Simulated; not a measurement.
# F interstitial in CsBr

Method: DFT PBE, scalar-relativistic, plane waves, PAW. (420 eV cutoff, 2×2×2 k-mesh, Gaussian smearing of 0.01 eV, collinear spin in charge 0 alone)

Host crystal, relaxed:

```cif
data_structure
_symmetry_space_group_name_H-M 'P 1'
_symmetry_Int_Tables_number 1
_cell_length_a 4.3865
_cell_length_b 4.3865
_cell_length_c 4.3865
_cell_angle_alpha 90.000
_cell_angle_beta 90.000
_cell_angle_gamma 90.000
_cell_volume 84.40
loop_
_atom_site_label
_atom_site_type_symbol
_atom_site_fract_x
_atom_site_fract_y
_atom_site_fract_z
_atom_site_occupancy
Cs1 Cs 0.00000 0.00000 0.00000 1
Br1 Br 0.50000 0.50000 0.50000 1
```

Supercell of 32 atoms, rows in host cell vectors: 0 2 2; 2 0 2; 2 2 0. Atoms relax at the host's cell, keeping the symmetry that the supercell leaves at the site. The cell is small, so energies carry finite-size errors of tenths of an eV. The host's Kohn–Sham gap is 4.26 eV. Atoms are taken from and returned to the elements' standard states. Charged cells are corrected for image charges with the computed static dielectric tensor (mean 9.5) and aligned with the host's potential at far atoms (alignment terms reach 0.11 eV; the program doubts the alignment in some charges, where it is up to 0.11 eV). No band-filling term is added, and the Fermi level counts from the host's valence band top.

Spin-orbit coupling is left out, which matters for the bands and energies of heavy elements.

Defect: F interstitial set at (0.000, 0.250, 0.500) of the host cell. In charges 0, -1 some atom moved by up to 1.1 Å, so the relaxed defect can differ in kind from the start. Before relaxation its nearest neighbours are 2 Cs at 2.45 Å, 2 Br at 2.45 Å.

| charge | E_f at the valence band top (eV) | over the neutral state (eV) | moment (μB) | largest move (Å) | atoms near the site |
| --- | --- | --- | --- | --- | --- |
| 0 | -0.96 | 0.00 | 1.00 | 1.10 | 2 Br at 2.66 Å, 2 Cs at 3.00 Å, 2 Cs at 3.02 Å |
| -1 | -0.07 | 0.89 | 0.00 | 1.10 | 4 Cs at 2.83 Å, 2 Br at 3.03 Å |

Among the charges computed the stable one is 0 at the valence band top, changing to -1 at 0.89 eV. Other sites of the defect weren't tried.

Time and hardware: 6 of the runs behind this needed 3.8 s to 9.5 min of wall time each (median 12 s), on 1 to 4 threads of Arm Neoverse V2 (where recorded). For example: PBE single point (32 atoms), 14 s on 4 threads; PBE relaxation (2 runs, 33 atoms), 2.1 to 9.5 min each on 4 threads. Launch command of the longest: `dft run input.yaml --threads 4 --pin off --max-ram 6144MiB --backend cpu --events-out ev --progress --plain --runs-dir out`. This isn't a like-for-like benchmark. Some machines were shared with other jobs. The program was a development build.
